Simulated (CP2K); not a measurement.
Crystal: Al2O3.

```xyz
10
Lattice="2.8843 0.0000 0.0000 0.0000 4.9958 0.0000 -1.4422 -2.4979 9.3368" Properties=species:S:1:pos:R:3 pbc="T T T"
Al    1.5798    2.4907    7.8205
Al    0.1376   -0.0072    7.8205
Al    1.5798    2.4907    1.2847
Al    0.1376   -0.0072    1.2847
O     1.3504   -0.8279    7.3382
O    -0.0918    1.6700    7.3382
O     1.3504    0.8374    0.0772
O     2.7926    3.3353    0.0772
O     1.3504    4.1679    2.1529
O    -0.0918    1.6700    2.1529
```

The cell comes from a database or a generator and needn't be the stable form of this composition.

The cell isn't the ideal one: atoms moved 0.3 Å in one direction.

Base run:

```yaml
Program: CP2K 2026.2
Functional: PBE
Potentials_or_basis: POTENTIAL_UZH Al GTH-PBE-q3, O GTH-PBE-q6; ccGRB-D basis
Density_cutoff: 9524 eV
k_mesh: 7 × 4 × 3
Occupations: fermi-dirac, width 0.05 eV
Spin: no spin polarisation
```

Its results: band gap on the k mesh 2.56 eV; pressure 12.0 GPa; largest force 8.477 eV/Å.

Q: The run is repeated on the same cell with these changes: potentials or basis from POTENTIAL_UZH Al GTH-PBE-q3, O GTH-PBE-q6; ccGRB-D basis to POTENTIAL_UZH Al GTH-PBE-q3, O GTH-PBE-q6; TZV2P-MOLOPT-PBE-GTH basis; basis sets from Al ccGRB-D-q3, O ccGRB-D-q6 to Al TZV2P-MOLOPT-PBE-GTH-q3, O TZV2P-MOLOPT-PBE-GTH-q6. What comes out?

A: Band gap on the k mesh 2.38 eV; pressure 7.0 GPa; largest force 7.775 eV/Å.

Caveats: an odd mesh through Γ misses points on the zone boundary, where band edges often lie; the basis of atomic orbitals isn't converged, which shifts pressures, moduli and gaps; forces of over 1 eV/Å show positions far from the minimum, so gaps and moduli don't describe the material at rest.

Run times: of two timed runs behind this (inputs of 10 atoms), the shorter needed 75 s of wall time and the longer 6 min, on one thread of Arm Neoverse V1. Launch command: `OMP_NUM_THREADS=1 cp2k.psmp -i al2o3_charges.inp -o al2o3_charges.out`. The hosts were shared with other jobs, which can slow a run.
